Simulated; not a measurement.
# BaReH9 — quadrupolar parameters

The cell is a computed structure from the Materials Project (it need not be an observed phase), taken as it stands.

```cif
data_BaReH9
_symmetry_space_group_name_H-M 'P3'
_symmetry_Int_Tables_number 143
_cell_length_a 7.1699
_cell_length_b 7.1699
_cell_length_c 7.4832
_cell_angle_alpha 90.000
_cell_angle_beta 90.000
_cell_angle_gamma 120.000
loop_
_atom_site_label
_atom_site_type_symbol
_atom_site_symmetry_multiplicity
_atom_site_Wyckoff_symbol
_atom_site_fract_x
_atom_site_fract_y
_atom_site_fract_z
Ba1 Ba 1 a 0.0000 0.0000 0.5074
Ba2 Ba 1 c 0.6667 0.3333 0.1794
Ba3 Ba 1 b 0.3333 0.6667 0.8075
Re4 Re 1 a 0.0000 0.0000 0.0162
Re5 Re 1 c 0.6667 0.3333 0.6877
Re6 Re 1 b 0.3333 0.6667 0.2931
H7 H 3 d 0.7700 0.7634 0.0117
H10 H 3 d 0.9750 0.8197 0.1797
H13 H 3 d 0.0244 0.8418 0.8553
H16 H 3 d 0.4171 0.1153 0.6892
H19 H 3 d 0.5758 0.6845 0.2918
H22 H 3 d 0.6345 0.1492 0.8487
H25 H 3 d 0.3645 0.5157 0.1306
H28 H 3 d 0.6527 0.1564 0.5275
H31 H 3 d 0.3326 0.4938 0.4527
```

One atom of each set is listed.

Level of theory: DFT, r2SCAN, plane waves and PAW, scalar-relativistic, 500 eV cutoff, Γ-centred 5×5×4 k-points, Fermi–Dirac smearing 0.02 eV.

C_Q = eQV_zz/h, which is 24.18 MHz for Q = 1 b and V_zz = 10²¹ V/m²; η = (V_xx − V_yy)/V_zz.

137Ba: I = 3/2, Q = 236.0 mb; 187Re: I = 5/2, Q = 2070 mb; 2H: I = 1, Q = 2.858 mb. Q values from Pyykkö, Mol. Phys. 116, 1328 (2018).

```csv
site,atoms,first shell,V_zz (10²¹ V/m²),η,C_Q (MHz)
Ba1,1,18 H at 2.74–3.21 Å,-16.97,0.00,-96.8
Ba2,1,18 H at 2.76–3.06 Å,-11.57,0.00,-66.0
Ba3,1,18 H at 2.70–3.23 Å,-13.82,0.00,-78.9
Re4,1,9 H at 1.67–1.72 Å,1.40,0.00,70.2
Re5,1,9 H at 1.69–1.72 Å,-3.99,0.00,-200
Re6,1,9 H at 1.68–1.72 Å,-0.15,0.00,-7.63
H7,3,1 Re at 1.67 Å; also 2 Ba at 3.06–3.23 Å,1.29,0.01,0.089
H10,3,1 Re at 1.72 Å; also 2 Ba at 2.74–3.06 Å,1.11,0.16,0.077
H13,3,1 Re at 1.72 Å; also 2 Ba at 2.88–3.06 Å,1.13,0.12,0.078
H16,3,1 Re at 1.69 Å; also 2 Ba at 3.00–3.09 Å,1.27,0.05,0.088
H19,3,1 Re at 1.68 Å; also 2 Ba at 3.02–3.18 Å,1.29,0.03,0.089
H22,3,1 Re at 1.72 Å; also 2 Ba at 2.76–3.04 Å,1.11,0.18,0.077
H25,3,1 Re at 1.72 Å; also 2 Ba at 2.70–3.06 Å,1.11,0.19,0.077
H28,3,1 Re at 1.71 Å; also 2 Ba at 2.88–3.21 Å,1.11,0.10,0.077
H31,3,1 Re at 1.72 Å; also 2 Ba at 2.93–3.15 Å,1.12,0.09,0.077
```

An axis of threefold or higher order runs through Ba1, Ba2, Ba3, Re4, Re5 and Re6, so V_zz lies along it and η is zero. At H7, H10, H13, H16, H19 and H22 and others V_zz points along its bond to Re (within 4°) in each case.

The largest force is 0.3 eV/Å, so the atoms aren't at the calculated equilibrium and relaxing them would move these values. Spin–orbit coupling is left out, which by the program's warning shifts gradients at and beside heavy atoms such as Re by some per cent, and by up to a factor of two.

Cost: the run behind this (33 atoms in its input) needed 3 min (wall time) on one thread of Arm Neoverse V1. Launch command: `dft run input.yaml --threads 1 --pin off --max-ram 2560MiB --backend cpu --events-out ev --progress --plain --runs-dir out`. The host was shared, so the time is rough. The program was a development build.
